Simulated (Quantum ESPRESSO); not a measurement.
**NaTiO2 under changes of volume**

One of the cells (10.613 Å³/atom); the others are scaled copies at fixed shape and fractional positions:

```
Ti Na O
1.0
     1.50659    0.86983    5.39905
    -1.50659    0.86983    5.39905
     0.00000   -1.73966    5.39905
Ti Na O
1 1 2
Direct
  0.50000 0.50000 0.50000
  0.00000 0.00000 0.00000
  0.23620 0.23620 0.23620
  0.76380 0.76380 0.76380
```

The cell comes from a database or a generator and needn't be the stable form of this composition.

* Program: Quantum ESPRESSO 7.5
* Functional: PBEsol
* Potentials or basis: GBRV 1.5 PBEsol
* Cutoff: 612 eV
* Density cutoff: 4898 eV
* k mesh: 10 × 10 × 10
* Occupations: fermi-dirac, width 0.05 eV
* Spin: no spin polarisation

```csv
volume (Å³/atom),energy over the lowest point (meV/atom),pressure (GPa),largest force (eV/Å)
9.976,10.16,7.8,0.555
10.188,?,?,?
10.401,0.00,0.0,0.134
10.613,2.15,-3.3,0.053
10.825,8.46,-6.3,0.227
11.038,18.48,-8.9,0.387
11.250,31.84,-11.3,0.535
```

Question: What does the run at 10.188 Å³/atom give?

Answer: Energy over the lowest point 2.49 meV/atom; pressure 3.7 GPa; largest force 0.336 eV/Å.

Worked out: A Birch-Murnaghan fit of order 3 (a polynomial in V^(-2/3)) to the other rows has its minimum at 10.40 Å³/atom with B0 = V·E''(V) = 171 GPa and B' = 4.4 at fixed shape and positions, which overstates the stiffness. It gives 2.50 meV/atom at 10.188 Å³/atom, against the run's 2.49, and -dE/dV = 3.8 GPa, against 3.7.

Energies are extrapolated to zero smearing.

Caveats: an odd number of electrons without spin polarisation forces a metal; a magnetic or distorted state may lie lower.

Run times: 7 timed runs behind this (PBEsol single point; inputs of 4 atoms) took 66 to 75 s of wall time each (median 72 s), on 2 MPI ranks of Arm Neoverse V2. Launch command: `OMP_NUM_THREADS=1 mpirun -n 2 pw.x -nk 2 -in pw.in > pw.out`. The hosts were shared with other jobs, which can slow a run.
